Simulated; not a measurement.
Computed with an electronic-structure code, DFT PBE, scalar-relativistic, plane waves, PAW, and for the lanthanide a 4f-in-core norm-conserving potential. Cutoff 660 eV, Γ-centred meshes of about 0.25 Å⁻¹ or finer for metals and 0.3 Å⁻¹ for insulators (2π included), Gaussian smearing. No spin polarisation.

All energies are static (0 K, no zero-point motion).

Compare these two cells of NdAs, each relaxed at this level.

A. Space group Fm-3m (No. 225), cubic, a = 6.028 Å. Around Nd lie 6 As at 3.01 Å; As is surrounded by 6 Nd at 3.01 Å.

B. Space group Cmcm (No. 63), orthorhombic, a = 4.035 Å, b = 11.602 Å, c = 4.498 Å. Around Nd lie 5 As at 2.96–3.02 Å and 2 As at 3.48 Å; As is surrounded by 5 Nd at 2.96–3.02 Å and 2 Nd at 3.48 Å.

Question: Which is lower in energy, and by how much?

Answer: A is lower, by 203 meV/atom. A has the rock salt type, space group Fm-3m (No. 225), 27.4 Å³/atom and no gap on its mesh; B has space group Cmcm (No. 63), 26.3 Å³/atom and no gap. Counting As atoms around Nd (those within 1.25 times the shortest such distance or 1.15 times the sum of covalent radii, 1.27 where that leaves under three; a plus sign parts nearer from farther groups), A has Nd 6 and B has Nd 5+2. The lower one is the more open, so pressure narrows the difference. Both come from trial cells of a structure search. A has the structure into which a cell as deposited in COD relaxes.

The zero gap of Cmcm may come from the functional, which often closes small gaps, or the cell may be a true semimetal. With atoms moved at random, A came back. B had no clear such test and can be a saddle point.

The lanthanide is trivalent by construction, without f bands, f moments or other valences.

Wall times, where recorded: PBE cell relaxation (4 runs, 2 to 4 atoms), 36 s to 3.8 min each on one thread; PBE phonon run, 49 s on 3 threads. They ran on Arm Neoverse V2. Launch command of the longest: `dft run input.yaml --threads 1 --pin off --max-ram 2816MiB --backend cpu --events-out ev --progress --plain --runs-dir out`. This isn't a like-for-like benchmark. The hosts were shared with other jobs. The program was a development build.
